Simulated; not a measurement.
The system is LuC2.

```
CELL_PARAMETERS angstrom
-1.78296 1.78296 3.02895
1.78296 -1.78296 3.02895
1.78296 1.78296 -3.02895
ATOMIC_POSITIONS crystal
Lu 0.00000 0.00000 0.00000
C 0.39206 0.39206 0.00000
C 0.60794 0.60794 0.00000
```

The cell comes from a database or a generator and needn't be the stable form of this composition.

```yaml
Program: an electronic-structure code
Task: single point
Functional: PBE
Potentials_or_basis: built-in PAW
Cutoff: "420 eV (not typed: the program's choice for these potentials)"
k_mesh: 10 × 10 × 10
Occupations: fermi-dirac, width 0.05 eV
Spin: no spin polarisation
```

On this cell: pressure -0.2 GPa; largest force 0.069 eV/Å; band gap on the k mesh none (metal or under the smearing width).

The same run follows on a disturbed copy (atoms moved at random, drawn with an rms of 0.05 Å):

```
Lu C
1.0
    -1.78296    1.78296    3.02895
     1.78296   -1.78296    3.02895
     1.78296    1.78296   -3.02895
Lu C
1 2
Direct
  0.99358 0.98960 0.98541
  0.38057 0.37623 0.98718
  0.59701 0.61683 0.00392
```

Question: What does the disturbed cell give?

Answer: The energy (extrapolated to zero smearing) moves by +15.2 meV/atom; pressure -2.2 GPa; largest force 1.699 eV/Å; band gap on the k mesh none (metal or under the smearing width).

Forces in eV/Å, atoms in the order of the input:
```
Lu   0.285 -0.022 -0.280
C    0.296 -0.069  1.672
C   -0.581  0.091 -1.392
```

Stress tensor (GPa, compression positive):
```
 0.23 -0.06  0.10
-0.06  0.40 -0.01
 0.10 -0.01 -7.11
```

Cost: of two timed runs behind this (PBE single point; inputs of 3 atoms), the shorter took 4.1 s of wall time and the longer 25 s, on 2 threads of Arm Neoverse V1. Launch command: `dft run input.yaml --threads 2 --pin off --max-ram 5120MiB --backend cpu --events-out ev --progress --plain --runs-dir out`. The hosts were shared with other jobs. The program was a development build.
